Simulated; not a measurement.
**Li2O: the effect of functional**

Li2O:

```xyz
3
Lattice="0.0000 2.3575 2.3575 2.3575 0.0000 2.3575 2.3575 2.3575 0.0000" Properties=species:S:1:pos:R:3 pbc="T T T"
O     0.0000    0.0000    0.0000
Li    1.1787    1.1787    1.1787
Li    3.5362    3.5362    3.5362
```

The cell comes from a database or a generator and needn't be the stable form of this composition.

The cell isn't the ideal one: volume scaled by 1.04.

Alike in all runs:

```yaml
Program: an electronic-structure code
Task: single point
Potentials_or_basis: all-electron LAPW, scalar-relativistic
Basis_error_allowed: 0.002 eV/atom
k_mesh: 10 × 10 × 10
Occupations: fermi-dirac, width 0.05 eV
Spin: no spin polarisation
```

Q: One run gave: gap on the mesh 5.51 eV; pressure -6.7 GPa. Which functional did it use?
A. r2SCAN
B. PBEsol
C. LDA

A: A.

```tsv
functional	cutoff	gap on the mesh (eV)	pressure (GPa)
LDA	246 eV (chosen from the basis error)	4.70	-10.1
PBEsol	246 eV (chosen from the basis error)	4.72	-6.2
r2SCAN	247 eV (chosen from the basis error)	5.51	-6.7
```

A k mesh can miss the band edges.

Wall-clock times with 3 atoms in the input: LDA single point, 2.2 s; PBEsol single point, 2.3 s; r2SCAN single point, 2.9 s. They ran on 2 threads of Arm Neoverse V1. The times give a sense of scale, and aren't a controlled comparison. The hosts were shared with other jobs. The program was a development build.
